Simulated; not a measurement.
Stress against strain in BaS

```xyz
2
Lattice="0.0000 3.1938 3.1938 3.1938 0.0000 3.1938 3.1938 3.1938 0.0000" Properties=species:S:1:pos:R:3 pbc="T T T"
Ba    0.0000    0.0000    0.0000
S     3.1938    3.1938    3.1938
```

Atom numbers follow the list: Ba1, S2.

The cell is COD entry 9008600, as deposited and not checked against the literature; nothing was relaxed.

No spin–orbit coupling, which matters for the heavy atoms here.

These are results of DFT, LDA, all-electron LAPW, scalar-relativistic, not measurements.

Settings: a Γ-centred 7×7×7 k mesh, Fermi–Dirac smearing of 0.01 eV, basis error target 0.25 meV/atom, no spin polarisation.

The strain is applied along the Cartesian axes of the cell as listed (the other components stay zero). Fractional coordinates are held (clamped ions).

σ is the change of stress from the unstrained cell, whose pressure is -2.47 GPa (positive in compression); in σ tension is positive, so slopes are stress–strain coefficients at that pressure.

Only quantities that a quadratic follows smoothly over the whole series are listed; rougher ones are left out.

```tsv
εzz	σzz (GPa)	σxx (GPa)
-0.0200	-2.02	-0.32
0.0000	0.00	0.00
0.0100	0.82	0.15
0.0200	1.52	0.29
```

Question: Fit the series and read off the stiffness at zero strain.

Answer: Least-squares fits y = p0 + p1 x + p2 x² to the rows give σzz (GPa): p1 = 88.5, p2 = -620; σxx (GPa): p1 = 15.3, p2 = -39. So C11 = 88 GPa and C12 = 15 GPa, which gives B = (C11 + 2 C12)/3 = 39 GPa.

Question: One run, at εzz = -0.0100, is withheld. Predict its row.

Answer: The fits give -0.95, -0.16; the run gave -0.94, -0.15.

Time and hardware: 5 timed runs behind this (inputs of 2 atoms) took 5.2 to 5.9 s of wall time each (median 5.6 s), on one thread of AMD EPYC 9R45 (Zen 5). Launch command: `dft run input.yaml --threads 1 --pin off --max-ram 3072MiB --backend cpu --events-out ev --progress --plain --runs-dir out`. The hosts were shared with other jobs. The program was a development build.
